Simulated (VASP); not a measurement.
# BN: molecular dynamics at constant pressure

BN, P6_3mc (no. 186), 160 atoms in the cell. PBE, molecular dynamics; PAW potentials N, B (PBE set).

Ensemble: NpT; Target temperature (K): 700; Forces from: machine-learned force field; Force field trained on: 32 atoms, 2x3x2 mesh.

## Input

INCAR:
```
ML_LMLFF = T
ML_MODE = run
IBRION = 0
ISYM = 0
ML_OUTBLOCK = 10
TEBEG = 700
TEEND = 700
MDALGO = 3
ISIF = 3
LANGEVIN_GAMMA = 5 5
LANGEVIN_GAMMA_L = 5
PMASS = 500
NSW = 20000
POTIM = 1.0
RANDOM_SEED = 823728 0 0
```

KPOINTS:
```
k-points
0
Gamma
  1 1 1
```

POSCAR:
```
BN
1.0
   12.7696980085      0.0000000000      0.0000000000
    0.0000000000      8.8471062992      0.0000000000
    0.0000000000      0.0000000000      8.4537100000
N B
80 80
Direct
    0.0000000000      0.1666666667      0.0626380000
    0.0000000000      0.1666666667      0.5626380000
    0.0000000000      0.6666666667      0.0626380000
    0.0000000000      0.6666666667      0.5626380000
    0.2000000000      0.1666666667      0.0626380000
    0.2000000000      0.1666666667      0.5626380000
    0.2000000000      0.6666666667      0.0626380000
    0.2000000000      0.6666666667      0.5626380000
    0.4000000000      0.1666666667      0.0626380000
    0.4000000000      0.1666666667      0.5626380000
    0.4000000000      0.6666666667      0.0626380000
    0.4000000000      0.6666666667      0.5626380000
    0.6000000000      0.1666666667      0.0626380000
    0.6000000000      0.1666666667      0.5626380000
    0.6000000000      0.6666666667      0.0626380000
    0.6000000000      0.6666666667      0.5626380000
    0.8000000000      0.1666666667      0.0626380000
    0.8000000000      0.1666666667      0.5626380000
    0.8000000000      0.6666666667      0.0626380000
    0.8000000000      0.6666666667      0.5626380000
    0.1000000000      0.4166666667      0.0626380000
    0.1000000000      0.4166666667      0.5626380000
    0.1000000000      0.9166666667      0.0626380000
    0.1000000000      0.9166666667      0.5626380000
    0.3000000000      0.4166666667      0.0626380000
    0.3000000000      0.4166666667      0.5626380000
    0.3000000000      0.9166666667      0.0626380000
    0.3000000000      0.9166666667      0.5626380000
    0.5000000000      0.4166666667      0.0626380000
    0.5000000000      0.4166666667      0.5626380000
    0.5000000000      0.9166666667      0.0626380000
    0.5000000000      0.9166666667      0.5626380000
    0.7000000000      0.4166666667      0.0626380000
    0.7000000000      0.4166666667      0.5626380000
    0.7000000000      0.9166666667      0.0626380000
    0.7000000000      0.9166666667      0.5626380000
    0.9000000000      0.4166666667      0.0626380000
    0.9000000000      0.4166666667      0.5626380000
    0.9000000000      0.9166666667      0.0626380000
    0.9000000000      0.9166666667      0.5626380000
    0.1000000000      0.0833333333      0.3126380000
    0.1000000000      0.0833333333      0.8126380000
    0.1000000000      0.5833333333      0.3126380000
    0.1000000000      0.5833333333      0.8126380000
    0.3000000000      0.0833333333      0.3126380000
    0.3000000000      0.0833333333      0.8126380000
    0.3000000000      0.5833333333      0.3126380000
    0.3000000000      0.5833333333      0.8126380000
    0.5000000000      0.0833333333      0.3126380000
    0.5000000000      0.0833333333      0.8126380000
    0.5000000000      0.5833333333      0.3126380000
    0.5000000000      0.5833333333      0.8126380000
    0.7000000000      0.0833333333      0.3126380000
    0.7000000000      0.0833333333      0.8126380000
    0.7000000000      0.5833333333      0.3126380000
    0.7000000000      0.5833333333      0.8126380000
    0.9000000000      0.0833333333      0.3126380000
    0.9000000000      0.0833333333      0.8126380000
    0.9000000000      0.5833333333      0.3126380000
    0.9000000000      0.5833333333      0.8126380000
    0.0000000000      0.3333333333      0.3126380000
    0.0000000000      0.3333333333      0.8126380000
    0.0000000000      0.8333333333      0.3126380000
    0.0000000000      0.8333333333      0.8126380000
    0.2000000000      0.3333333333      0.3126380000
    0.2000000000      0.3333333333      0.8126380000
    0.2000000000      0.8333333333      0.3126380000
    0.2000000000      0.8333333333      0.8126380000
    0.4000000000      0.3333333333      0.3126380000
[... 39 lines left out ...]
    0.5000000000      0.4166666667      0.2498620000
    0.5000000000      0.4166666667      0.7498620000
    0.5000000000      0.9166666667      0.2498620000
    0.5000000000      0.9166666667      0.7498620000
    0.7000000000      0.4166666667      0.2498620000
    0.7000000000      0.4166666667      0.7498620000
    0.7000000000      0.9166666667      0.2498620000
    0.7000000000      0.9166666667      0.7498620000
    0.9000000000      0.4166666667      0.2498620000
    0.9000000000      0.4166666667      0.7498620000
    0.9000000000      0.9166666667      0.2498620000
    0.9000000000      0.9166666667      0.7498620000
    0.1000000000      0.0833333333      0.4998620000
    0.1000000000      0.0833333333      0.9998620000
    0.1000000000      0.5833333333      0.4998620000
    0.1000000000      0.5833333333      0.9998620000
    0.3000000000      0.0833333333      0.4998620000
    0.3000000000      0.0833333333      0.9998620000
    0.3000000000      0.5833333333      0.4998620000
    0.3000000000      0.5833333333      0.9998620000
    0.5000000000      0.0833333333      0.4998620000
    0.5000000000      0.0833333333      0.9998620000
    0.5000000000      0.5833333333      0.4998620000
    0.5000000000      0.5833333333      0.9998620000
    0.7000000000      0.0833333333      0.4998620000
    0.7000000000      0.0833333333      0.9998620000
    0.7000000000      0.5833333333      0.4998620000
    0.7000000000      0.5833333333      0.9998620000
    0.9000000000      0.0833333333      0.4998620000
    0.9000000000      0.0833333333      0.9998620000
    0.9000000000      0.5833333333      0.4998620000
    0.9000000000      0.5833333333      0.9998620000
    0.0000000000      0.3333333333      0.4998620000
    0.0000000000      0.3333333333      0.9998620000
    0.0000000000      0.8333333333      0.4998620000
    0.0000000000      0.8333333333      0.9998620000
    0.2000000000      0.3333333333      0.4998620000
    0.2000000000      0.3333333333      0.9998620000
    0.2000000000      0.8333333333      0.4998620000
    0.2000000000      0.8333333333      0.9998620000
    0.4000000000      0.3333333333      0.4998620000
    0.4000000000      0.3333333333      0.9998620000
    0.4000000000      0.8333333333      0.4998620000
    0.4000000000      0.8333333333      0.9998620000
    0.6000000000      0.3333333333      0.4998620000
    0.6000000000      0.3333333333      0.9998620000
    0.6000000000      0.8333333333      0.4998620000
    0.6000000000      0.8333333333      0.9998620000
    0.8000000000      0.3333333333      0.4998620000
    0.8000000000      0.3333333333      0.9998620000
    0.8000000000      0.8333333333      0.4998620000
    0.8000000000      0.8333333333      0.9998620000
```

Commands:
```
cat potpaw_PBE.64/N/POTCAR potpaw_PBE.64/B/POTCAR > POTCAR
cp ../ML_FF ML_FF
mpirun -np 8 vasp_std > vasp.out
```

## Result

- Mean volume (Å³/atom): 6.056
- Mean temperature of atoms and cell together (K): 707
- Standard error of the mean temperature (K): 5.0
- Relative fluctuation of the kinetic energy: 0.062
- Canonical value of that fluctuation: 0.065
- Bulk modulus from volume fluctuations (GPa): 334
- Force error on the training data (eV/Å): 0.023
- Energy error on the training data (eV/atom): 0.0002

Course of the run:

| Time (fs) | Temperature (K) | Potential energy less the first (meV/atom) | Volume (Å³/atom) |
|---|---|---|---|
| 10 | 143 | 0.0 | 5.974 |
| 1520 | 677 | 11.9 | 6.063 |
| 3030 | 727 | 19.3 | 6.012 |
| 4550 | 642 | 7.8 | 6.084 |
| 6230 | 690 | 26.2 | 6.037 |
| 7740 | 712 | 13.1 | 6.007 |
| 9250 | 708 | 16.9 | 6.062 |
| 10760 | 627 | 19.6 | 6.046 |
| 12270 | 683 | 11.8 | 6.070 |
| 13780 | 728 | 6.5 | 6.044 |
| 15460 | 683 | 18.6 | 6.043 |
| 16980 | 697 | 4.9 | 6.052 |
| 18490 | 750 | 15.4 | 6.037 |
| 20000 | 749 | 13.1 | 6.019 |

REPORT:
```
MDALGO =   3
        LANGEVIN_GAMMA =     5.000    5.000
      LANGEVIN_GAMMA_L =     5.000
               SCALING =       0
                 CNEXP =     9.000   14.000
                 PMASS =   500.00000
   LATTICE_CONSTRAINTS =   T T T (X,Y,Z) = 9 degree(s) of freedom
           RANDOM_SEED =            823728                0                0

   original number of atomic DOF:        480
   number of independent constraints:      0
   number of active DOF:                 480

  Atomic velocities initialized by STEP_tb

  Lattice velocities initialized by STEP_tb

========================================
         MD step No.      10
========================================

   p_b>      0.000     32.839      3.238     36.077

   t_b>    700.000    134.715    559.012    142.524

  >Energies
                    E_tot             E_pot             E_kin               EPS                ES
   e_b>   -0.13765091E+04   -0.13795120E+04    0.30029102E+01    0.00000000E+00    0.00000000E+00

           RANDOM_SEED =            823728            10758                0

[... steps left out ...]

========================================
         MD step No.   20000
========================================

   p_b>      0.000      4.554     17.300     21.854

   t_b>    700.000    744.857    947.636    748.590

  >Energies
                    E_tot             E_pot             E_kin               EPS                ES
   e_b>   -0.13616369E+04   -0.13774093E+04    0.15772413E+02    0.00000000E+00    0.00000000E+00

           RANDOM_SEED =            823728           560979               19
```

OSZICAR:
```
10 T=   143. E= -.13765091E+04 F= -.13795120E+04 E0= -.13795120E+04  EK= 0.30029E+01 SP= 0.00E+00 SK= 0.00E+00
     20 T=   481. E= -.13755096E+04 F= -.13856536E+04 E0= -.13856536E+04  EK= 0.10144E+02 SP= 0.00E+00 SK= 0.00E+00
     30 T=   380. E= -.13746856E+04 F= -.13826854E+04 E0= -.13826854E+04  EK= 0.79998E+01 SP= 0.00E+00 SK= 0.00E+00
     40 T=   410. E= -.13742701E+04 F= -.13829037E+04 E0= -.13829037E+04  EK= 0.86336E+01 SP= 0.00E+00 SK= 0.00E+00
     50 T=   447. E= -.13735942E+04 F= -.13830147E+04 E0= -.13830147E+04  EK= 0.94205E+01 SP= 0.00E+00 SK= 0.00E+00
     60 T=   456. E= -.13733100E+04 F= -.13829173E+04 E0= -.13829173E+04  EK= 0.96074E+01 SP= 0.00E+00 SK= 0.00E+00
     70 T=   466. E= -.13727627E+04 F= -.13825737E+04 E0= -.13825737E+04  EK= 0.98110E+01 SP= 0.00E+00 SK= 0.00E+00
     80 T=   443. E= -.13717974E+04 F= -.13811403E+04 E0= -.13811403E+04  EK= 0.93429E+01 SP= 0.00E+00 SK= 0.00E+00
     90 T=   532. E= -.13711228E+04 F= -.13823368E+04 E0= -.13823368E+04  EK= 0.11214E+02 SP= 0.00E+00 SK= 0.00E+00
    100 T=   466. E= -.13708152E+04 F= -.13806336E+04 E0= -.13806336E+04  EK= 0.98184E+01 SP= 0.00E+00 SK= 0.00E+00
[... left out ...]
  16920 T=   653. E= -.13641101E+04 F= -.13778690E+04 E0= -.13778690E+04  EK= 0.13759E+02 SP= 0.00E+00 SK= 0.00E+00
  17440 T=   655. E= -.13631880E+04 F= -.13769802E+04 E0= -.13769802E+04  EK= 0.13792E+02 SP= 0.00E+00 SK= 0.00E+00
  17950 T=   618. E= -.13641609E+04 F= -.13771894E+04 E0= -.13771894E+04  EK= 0.13028E+02 SP= 0.00E+00 SK= 0.00E+00
  18460 T=   738. E= -.13614485E+04 F= -.13769986E+04 E0= -.13769986E+04  EK= 0.15550E+02 SP= 0.00E+00 SK= 0.00E+00
  18970 T=   816. E= -.13608985E+04 F= -.13780820E+04 E0= -.13780820E+04  EK= 0.17184E+02 SP= 0.00E+00 SK= 0.00E+00
  19490 T=   739. E= -.13595249E+04 F= -.13750960E+04 E0= -.13750960E+04  EK= 0.15571E+02 SP= 0.00E+00 SK= 0.00E+00
  20000 T=   749. E= -.13616369E+04 F= -.13774093E+04 E0= -.13774093E+04  EK= 0.15772E+02 SP= 0.00E+00 SK= 0.00E+00
```

Limits: the forces come from a machine-learned force field (ML_FF) trained on 32 atoms, 2x3x2 mesh in a run that isn't shown, not from a calculation at each step.

VASP 6.6.1 took 228 s on 8 cores (Intel Xeon 6975P-C (Granite Rapids)), a shared host.
